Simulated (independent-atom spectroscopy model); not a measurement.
## VAgP₂Se₆: ion backscattering

Material: VAgP₂Se₆, density 4.94 g/cm³ (from a cell in the Crystallography Open Database). Calculated for a thin film: kinematic factor at the mean atomic weight, Rutherford cross section in the laboratory frame with L'Ecuyer screening, area = atoms × cross section. Energy loss, isotope splitting and nuclear resonances are left out, resolution is ideal, and atoms about as light as the ion give no peak.

Conditions: 0.1 MeV ¹H ions, scattering angle 165°.

| energy (keV) | assignment | relative intensity | kinematic factor | cross section (b/sr) |
| --- | --- | --- | --- | --- |
| 88.0 | P | 6.7 | 0.8799 | 29.6 |
| 92.5 | V | 7.8 | 0.9252 | 68.6 |
| 95.1 | Se | 100.0 | 0.9511 | 147 |
| 96.4 | Ag | 30.9 | 0.9639 | 271 |
